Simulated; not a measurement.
Ca$_{2}$AsI, DFT, PBEsol, all-electron PAW with datasets made for the crystal, scalar-relativistic, run on 1 thread of Arm Neoverse V2 on a shared host.

The geometry is COD entry 1538039, unchecked; take it as a test cell. The listed cell was then made from it by scaling, straining or moving an atom.

Command: `dft run input.yaml --threads 1 --pin off --max-ram 4096MiB --backend cpu --events-out ev --progress --plain --runs-dir out`

```yaml
crystal:
  lattice:
    - [2.1984991988, 1.2693041043, 7.2814]
    - [-2.1984991988, 1.2693041043, 7.2814]
    - [0.0, -2.5386082085, 7.2814]
  atoms:
    - { symbol: Ca, position: [0.2313, 0.2313, 0.2313] }
    - { symbol: Ca, position: [0.7687, 0.7687, 0.7687] }
    - { symbol: As, position: [0.5, 0.5, 0.5] }
    - { symbol: I, position: [0.0, 0.0, 0.0] }
kpoints:
  mp_grid: { grid: [7, 7, 7] }
scf:
  occupations: { method: fermi_dirac, width: 0.03 }
hamiltonian:
  xc: pbesol
  pseudopotentials: { kind: all_electron, datasets: crystal }
output:
  forces: true
  stress: true
  eigenvalues: true
  efg: { contact_densities: true }
```

(1) How large is the problem that the program sets up?

(2) About how long does it take, and how much memory does it use?

(3) And the same cell and mesh by PAW with the default files, asked for forces, stress, eigenvalues, efg, on the same hardware?

## Answers

(1) 44 irreducible k-points, 1279 plane waves at Γ, 32 bands.

(2) 28 s of wall time for 11 SCF iterations, with a peak of 0.95 GiB. Times on shared machines scatter by tens of per cent.

(3) 10 s, peak memory 0.5 GiB.
